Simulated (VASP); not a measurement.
# TiNi (P2_1/m) in VASP: notebook

One crystal, TiNi, is run at these levels: PBEsol, r2SCAN; tasks: electric field gradients.

All numbers are computed with VASP 6.6.1; they aren't measurements. Logs are shortened: lines on timing, memory, paths and dates and some standing lists are left out, and cuts for length are marked.

## Step 1: The crystal as given

Symmetry: P2_1/m, No. 11, monoclinic system. Conventional cell: a = 2.884 Å, b = 4.106 Å, c = 4.667 Å, α = 90.00°, β = 97.94°, γ = 90.00°. Around Ti (site symmetry m) lie 7 Ni at 2.51 to 2.62 Å and 2 Ti at 2.88 Å. Ni (site symmetry m) has 7 Ti at 2.51 to 2.62 Å and 4 Ni at 2.61 to 2.88 Å as nearest neighbours.

## Step 2: Electric field gradients, PBEsol, collinear spin, ferromagnetic start

INCAR reads:

```
SYSTEM = TiNi
  PREC = Accurate
  ENCUT = 500
  EDIFF = 1E-7
  ISMEAR = -1
  SIGMA = 0.05
  LREAL = .FALSE.
  LASPH = .TRUE.
  NELM = 120
  ALGO = Normal
  ISIF = 2
  LWAVE = .FALSE.
  LCHARG = .FALSE.
  ISPIN = 2
  MAGMOM = 0 0 0.8 0.8
  LORBIT = 11
  LMAXMIX = 4
  GGA = PS
  LEFG = .TRUE.
```

KPOINTS reads:

```
regular mesh
0
G
  11 8 7
  0 0 0
```

POSCAR reads:

```
TiNi
1.0
    2.8837000000      0.0000000000      0.0000000000
    0.0000000000      4.1062000000      0.0000000000
   -0.6445746915      0.0000000000      4.6226773873
Ti Ni
2 2
Direct
    0.4113000000      0.7500000000      0.7184000000
    0.5887000000      0.2500000000      0.2816000000
    0.9613000000      0.2500000000      0.8252000000
    0.0387000000      0.7500000000      0.1748000000
```

Potentials or basis: VASP PAW PBE potentials, release 64 (Ti, Ni).

Started as:

```bash
$ cat potpaw_PBE.64/Ti/POTCAR potpaw_PBE.64/Ni/POTCAR > POTCAR
$ mpirun -np 1 vasp_std > vasp.out
```

OUTCAR:

```text
SYSTEM = TiNi
   PREC = Accurate
   ENCUT = 500
   EDIFF = 1E-7
   ISMEAR = -1
   LREAL = .FALSE.
   LASPH = .TRUE.
   NELM = 120
   ISIF = 2
   ISPIN = 2
   LORBIT = 11
   GGA = PS

 ion  position               nearest neighbor table
   1  0.411  0.750  0.718-   4 2.51   3 2.52   3 2.52   4 2.60   3 2.60   3 2.60   4 2.62   2 2.99
                             2 2.99
   2  0.589  0.250  0.282-   3 2.51   4 2.52   4 2.52   3 2.60   4 2.60   4 2.60   3 2.62   1 2.99
                             1 2.99
   3  0.961  0.250  0.825-   2 2.51   1 2.52   1 2.52   2 2.60   1 2.60   1 2.60   4 2.61   4 2.61
                             2 2.62
   4  0.039  0.750  0.175-   1 2.51   2 2.52   2 2.52   1 2.60   2 2.60   2 2.60   3 2.61   3 2.61
                             1 2.62

  LATTYP: Found a simple monoclinic cell.
 ALAT       =     2.8837000000
 B/A-ratio  =     1.4239345286
 C/A-ratio  =     1.6185456185
 COS(beta)  =    -0.1381014465

  Lattice vectors:

 A1 = (   2.8837000000,   0.0000000000,   0.0000000000)
 A2 = (   0.0000000000,   4.1062000000,   0.0000000000)
 A3 = (  -0.6445746915,   0.0000000000,   4.6226773873)

Analysis of symmetry for initial positions (statically):
=====================================================================
 Subroutine PRICEL returns:
 Original cell was already a primitive cell.

 Routine SETGRP: Setting up the symmetry group for a
 simple monoclinic supercell.

 Subroutine GETGRP returns: Found  4 space group operations
 (whereof  2 operations were pure point group operations)
 out of a pool of  4 trial point group operations.

The static configuration has the point symmetry S_2 .
 The point group associated with its full space group is C_2h.

Analysis of symmetry for dynamics (positions and initial velocities):
=====================================================================
 Subroutine PRICEL returns:
 Original cell was already a primitive cell.

 Routine SETGRP: Setting up the symmetry group for a
 simple monoclinic supercell.

 Subroutine GETGRP returns: Found  4 space group operations
 (whereof  2 operations were pure point group operations)
 out of a pool of  4 trial point group operations.

The dynamic configuration has the point symmetry S_2 .
 The point group associated with its full space group is C_2h.

Analysis of structural, dynamic, and magnetic symmetry:
=====================================================================
 Subroutine PRICEL returns:
 Original cell was already a primitive cell.

 Routine SETGRP: Setting up the symmetry group for a
 simple monoclinic supercell.

 Subroutine GETGRP returns: Found  4 space group operations
 (whereof  2 operations were pure point group operations)
 out of a pool of  4 trial point group operations.

The overall configuration has the point symmetry S_2 .
 The point group associated with its full space group is C_2h.

 Subroutine INISYM returns: Found  4 space group operations
 (whereof  2 operations are pure point group operations),
 and found     1 'primitive' translations

----------------------------------------------------------------------------------------

                                     Primitive cell

  volume of cell :      54.7373

  direct lattice vectors                    reciprocal lattice vectors
     2.883700000  0.000000000  0.000000000     0.346776710  0.000000000  0.048353686
     0.000000000  4.106200000  0.000000000     0.000000000  0.243534168  0.000000000
    -0.644574692  0.000000000  4.622677387     0.000000000  0.000000000  0.216324852

  length of vectors
     2.883700000  4.106200000  4.667400000     0.350131641  0.243534168  0.216324852

  position of ions in fractional coordinates (direct lattice)
     0.411300000  0.750000000  0.718400000
     0.588700000  0.250000000  0.281600000
     0.961300000  0.250000000  0.825200000
     0.038700000  0.750000000  0.174800000

  ion indices of the primitive-cell ions
   primitive index   ion index
                 1           1
                 2           2
                 3           3
                 4           4

[... 86 lines left out ...]
   ISMEAR =    -1;   SIGMA  =   0.05  broadening in eV -4-tet -1-fermi 0-gaus
   EFERMI_NEDOS =   21; number of points for ismear=-14 and -15
   IALGO  =     38    algorithm
   IMIX   =      4    mixing-type and parameters
     AMIX     =   0.40;   BMIX     =  1.00
     AMIX_MAG =   1.60;   BMIX_MAG =  1.00
  volume/ion in A,a.u.               =      13.68        92.35
  Fermi-wavevector in a.u.,A,eV,Ry     =   1.309281  2.474183 23.323341  1.714217
  Thomas-Fermi vector in A             =   2.439891
   LORBIT       =     11    0 simple, 1 ext, 2 COOP (PROOUT), +10 PAW based schemes
   GGA     = PS    functional components
   LHFCALC =     F    Hartree Fock is set to
   AEXX    =    0.0000 exact exchange contribution
   IVDW    =     0    specifies the selected vdW correction
   LEPSILON=     F    determine dielectric tensor
   LRPA    =     F    only Hartree local field effects (RPA)
 spin polarized calculation
  energy-cutoff  :      500.00
  volume of cell :       54.74
 maximum number of plane-waves:      1406
 NGX is ok and might be reduce to    24
   NGX = 11   NGY = 15   NGZ = 17

 number of electron      28.0000008 magnetization       0.0000269

 number of electron      28.0000008 magnetization      -0.0000073

 Free energy of the ion-electron system (eV)
  ---------------------------------------------------
  ext. energy  EPLUGINS =         0.00000000
  ---------------------------------------------------
  free energy    TOTEN  =       -30.37471125 eV

  energy without entropy =      -30.34573380  energy(sigma->0) =      -30.36022253

 E-fermi :   5.6838     XC(G=0): -12.2126

 val. band max:        5.6788479888   @ k =  -0.0909   0.1250   0.1429
 cond. band min:       5.6847643487   @ k =  -0.4545   0.1250   0.4286
 fundamental gap:      0.0059163599
 Fermi energy:         5.6838293776

 spin component 1

 k-point     1 :       0.0000    0.0000    0.0000
  band No.  band energies     occupation
      1      -1.8993      1.00000
      2       1.6068      1.00000
      3       1.9426      1.00000
      4       2.0370      1.00000
      5       2.1595      1.00000
      6       3.2253      1.00000
[... 517 lines left out ...]
     18       7.1236      0.00000
     19       7.9455      0.00000

 [... further k-points ...]

 spin component 2

 k-point     1 :       0.0000    0.0000    0.0000
  band No.  band energies     occupation
      1      -1.8993      1.00000
      2       1.6068      1.00000
      3       1.9426      1.00000
      4       2.0370      1.00000
      5       2.1595      1.00000
      6       3.2253      1.00000
[... 517 lines left out ...]
     18       7.1236      0.00000
     19       7.9455      0.00000

 [... further k-points ...]
[... 5 lines left out ...]
  --------------------------------------------------------------------------------------
  -------------------------------------------------------------------------------------
  Total       -1.9986371     -2.5770842     -2.1745186      0.0000000      0.0000000     -0.2119146
  in kB      -58.5006590    -75.4319652    -63.6487608      0.0000000      0.0000000     -6.2027999
  external PRESSURE =     -65.8604617 kB  Pullay stress =       0.0000000 kB

 VOLUME and BASIS-vectors are now :
 -----------------------------------------------------------------------------
  energy-cutoff  :      500.00
  volume of cell :       54.74
      direct lattice vectors                 reciprocal lattice vectors
     2.883700000  0.000000000  0.000000000     0.346776710  0.000000000  0.048353686
     0.000000000  4.106200000  0.000000000     0.000000000  0.243534168  0.000000000
    -0.644574692  0.000000000  4.622677387     0.000000000  0.000000000  0.216324852

 POSITION                                       TOTAL-FORCE (eV/Angst)
 -----------------------------------------------------------------------------------
      0.72300      3.07965      3.32093         0.049070      0.000000     -0.007224
      1.51612      1.02655      1.30175        -0.049070     -0.000000      0.007224
      2.24020      1.02655      3.81463        -0.059704      0.000000      0.116561
     -0.00107      3.07965      0.80804         0.059704      0.000000     -0.116561
 -----------------------------------------------------------------------------------
    total drift:                               -0.000000      0.000000      0.000000

  FREE ENERGIE OF THE ION-ELECTRON SYSTEM (eV)
  ---------------------------------------------------
  free  energy   TOTEN  =       -30.3747112524 eV

  energy  without entropy=      -30.3457337996  energy(sigma->0) =      -30.36022253

 Electric field gradients (V/A^2)
---------------------------------------------------------------------
 ion       V_xx      V_yy      V_zz      V_xy      V_xz      V_yz
---------------------------------------------------------------------
   1       5.147    -1.852    -3.296     0.000    -3.825     0.000
   2       5.147    -1.852    -3.296     0.000    -3.825     0.000
   3      19.097    -5.189   -13.908     0.000    -5.422     0.000
   4      19.097    -5.189   -13.908    -0.000    -5.422    -0.000
---------------------------------------------------------------------

 Electric field gradients after diagonalization (V/A^2)
 (convention: |V_zz| > |V_xx| > |V_yy|)
----------------------------------------------------------------------
 ion       V_xx      V_yy      V_zz     asymmetry (V_yy - V_xx)/ V_zz
----------------------------------------------------------------------
   1      -4.771    -1.852     6.622       0.441
   2      -4.771    -1.852     6.622       0.441
   3     -14.776    -5.189    19.964       0.480
   4     -14.776    -5.189    19.964       0.480
----------------------------------------------------------------------

           NMR quadrupolar parameters

 Cq : quadrupolar parameter    Cq=e*Q*V_zz/h
 eta: asymmetry parameters     (V_yy - V_xx)/ V_zz
 Q  : nuclear electric quadrupole moment in mb (millibarn)
----------------------------------------------------------------------
 ion       Cq(MHz)       eta       Q (mb)
----------------------------------------------------------------------
   1       0.016       0.441       1.000
   2       0.016       0.441       1.000
   3       0.048       0.480       1.000
   4       0.048       0.480       1.000
----------------------------------------------------------------------

 total charge

# of ion       s       p       d       tot
------------------------------------------
    1        0.531   0.684   2.390   3.605
    2        0.531   0.684   2.390   3.605
    3        0.580   0.505   8.302   9.387
    4        0.580   0.505   8.302   9.387
--------------------------------------------------
tot          2.222   2.379  21.385  25.985

 magnetization (x)

# of ion       s       p       d       tot
------------------------------------------
    1       -0.000   0.000  -0.000  -0.000
    2       -0.000   0.000  -0.000  -0.000
    3       -0.000  -0.000  -0.000  -0.000
    4       -0.000  -0.000  -0.000  -0.000
--------------------------------------------------
tot         -0.000   0.000  -0.000  -0.000
```

It took 7.1 min on 1 thread of Intel Xeon Platinum 8259CL at 2.50GHz (Skylake/Cascade Lake), shared host; peak memory 0.42 GiB.

What came out:

- Free energy: -30.3747 eV
- Pressure: -6.6 GPa
- Largest force: 0.131 eV/Å
- Band gap on the k mesh: none (metal or under the smearing width)
- Net moment: 0.00 μB per cell
- Valence electrons inside the program's atomic spheres: Ti 3.60; Ni 9.39

Forces on the atoms (eV/Å):
```
Ti   0.049  0.000 -0.007
Ti  -0.049  0.000  0.007
Ni  -0.060  0.000  0.117
Ni   0.060  0.000 -0.117
```

Stress tensor (GPa, compression positive):
```
-5.85  0.00 -0.62
 0.00 -7.54  0.00
-0.62  0.00 -6.36
```

Levels at points of the mesh, in eV from the Fermi level:
Spin up:
```
           k point  band 12  band 13  band 14  band 15  band 16  band 17
(0.00, 0.00, 0.00)    -1.38    -0.39     0.16     0.28     0.37     1.21
(0.00, 0.50, 0.00)    -1.61    -0.64    -0.64     0.52     0.52     1.01
```
Spin down:
| k point | band 11 | band 12 | band 13 | band 14 | band 15 | band 16 | band 17 | band 18 |
| --- | --- | --- | --- | --- | --- | --- | --- | --- |
| (0.00, 0.00, 0.00) | -1.53 | -1.38 | -0.39 | 0.16 | 0.28 | 0.37 | 1.21 | 2.08 |
| (0.00, 0.50, 0.00) | -1.61 | -1.61 | -0.64 | -0.64 | 0.52 | 0.52 | 1.01 | 1.01 |

Electric field gradients, principal values (V/Å²):
```
atom     Vxx      Vyy     Vzz
1 Ti  -1.852   -4.771   6.622
2 Ti  -1.852   -4.771   6.622
3 Ni  -5.189  -14.776  19.964
4 Ni  -5.189  -14.776  19.964
```

Caveat: the PAW data sets were made with another functional, which shifts forces and pressure a little.

[end of part 1 of 2]
